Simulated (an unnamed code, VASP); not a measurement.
## One calculation of LiBr, two programs

```
Br Li
1.0
     0.00000    2.75065    2.75065
     2.75065    0.00000    2.75065
     2.75065    2.75065    0.00000
Br Li
1 1
Direct
  0.48086 0.51112 0.50882
  0.01860 0.99315 0.99891
```

Change from the starting cell: atoms moved at random, drawn with an rms of 0.05 Å.

Alike in both runs: task single point; functional PBE; k mesh 8 × 8 × 8; occupations fermi-dirac, width 0.05 eV; no spin polarisation.

|  | VASP | unnamed code |
| --- | --- | --- |
| version | VASP 6.6.1 | unnamed code |
| potentials or method | VASP PAW PBE potentials, release 64 (Br, Li_sv) | unnamed-code PAW |
| plane-wave cutoff (eV) | 520 | 420 |
| valence electrons in the cell | 10 | 10 |

|  | VASP | unnamed code | unnamed code less VASP |
| --- | --- | --- | --- |
| gap on the k mesh at the Fermi level (eV) | 4.94 | 4.93 | -0.010 |
| least direct gap on the mesh (eV) | 4.94 | 4.93 | -0.010 |
| rms of the force components (eV/Å) | 0.035 | 0.035 | -0.0005 |

Atom by atom the forces differ by 0.000 eV/Å (rms over components).

Time and hardware:

- unnamed code: 9.8 s of wall time on 1 thread of an Intel Xeon at 2.3 GHz, started by `dft run input.yaml --threads 1 --pin off --max-ram 3584MiB --backend cpu --events-out ev --progress --plain --runs-dir out`.

Each run was timed once on a shared host, so it is rough. A run may also have computed things that aren't shown. The unnamed code was a development build.
